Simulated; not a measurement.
Polymorphs of Re

All numbers below come from DFT PBEsol, scalar-relativistic, plane waves, PAW. All cells share a 420 eV cutoff and Γ-centred k meshes spaced at most 0.3 Å⁻¹ (0.19 for metals, 2π included).

Temperature and zero-point effects are left out. The comparison covers the computed candidates alone. The k mesh leaves about 4 meV/atom of noise in metals. Spin–orbit coupling is left out. No run is spin-polarised.

```
 #                    started from         space group  atoms  V (Å³/atom)  ΔE (meV/atom)  gap on mesh (eV)
 1                   database cell  P6_3/mmc (No. 194)      4         14.5              0              0.00
 2                   database cell  P6_3/mmc (No. 194)      2         14.6              2              0.00
 3                   database cell      R-3m (No. 166)      3         14.6             13              0.00
 4                   database cell     Fm-3m (No. 225)      1         14.6             70              0.00
 5        beta-tungsten (A15) type     Pm-3n (No. 223)      8         14.8            185              0.00
 6                      omega type    P6/mmm (No. 191)      3         14.8            190              0.00
 7                        bcc type     Im-3m (No. 229)      1         14.7            324              0.00
 8  black phosphorus type, changed       Fmmm (No. 69)      2         15.6            739              0.00
 9              alpha-gallium type       Cmce (No. 64)      4         16.5            840              0.00
10                   beta-tin type  I4_1/amd (No. 141)      2         16.0           1077              0.00
11           simple hexagonal type    P6/mmm (No. 191)      1         15.8           1107              0.00
12                alpha-boron type      R-3m (No. 166)     12         20.1           1360              0.00
13                    diamond type     Fd-3m (No. 227)      2         21.9           1814              0.00
```

The first two are tied within the noise. The first: Space group P6_3/mmc (No. 194), hexagonal, a = 2.752 Å, c = 8.869 Å. Around Re on Wyckoff site a (2 atoms of the primitive cell) lie 12 Re at 2.73–2.75 Å; around Re on Wyckoff site c (2 atoms of the primitive cell) lie 12 Re at 2.73–2.75 Å.

```cif
data_structure
_symmetry_space_group_name_H-M 'P6_3/mmc'
_symmetry_Int_Tables_number 194
_cell_length_a 2.7522
_cell_length_b 2.7522
_cell_length_c 8.8689
_cell_angle_alpha 90.000
_cell_angle_beta 90.000
_cell_angle_gamma 120.000
_cell_volume 58.18
loop_
_atom_site_label
_atom_site_type_symbol
_atom_site_symmetry_multiplicity
_atom_site_Wyckoff_symbol
_atom_site_fract_x
_atom_site_fract_y
_atom_site_fract_z
_atom_site_occupancy
Re1 Re 2 a 0.00000 0.00000 0.00000 1
Re2 Re 2 c 0.33333 0.66667 0.25000 1
```

The second: Space group P6_3/mmc (No. 194), hexagonal, a = 2.751 Å, c = 4.442 Å. Around Re lie 12 Re at 2.73–2.75 Å.

Timing: 23 of the runs behind this (PBEsol cell relaxation) took 9.2 s to 6.4 min of wall time each (median 34 s), on 1 to 4 threads of Arm Neoverse V1 or Intel Xeon at 2.5 GHz (Skylake/Cascade Lake), where recorded. Some hosts were shared with other jobs. The program was a development build.
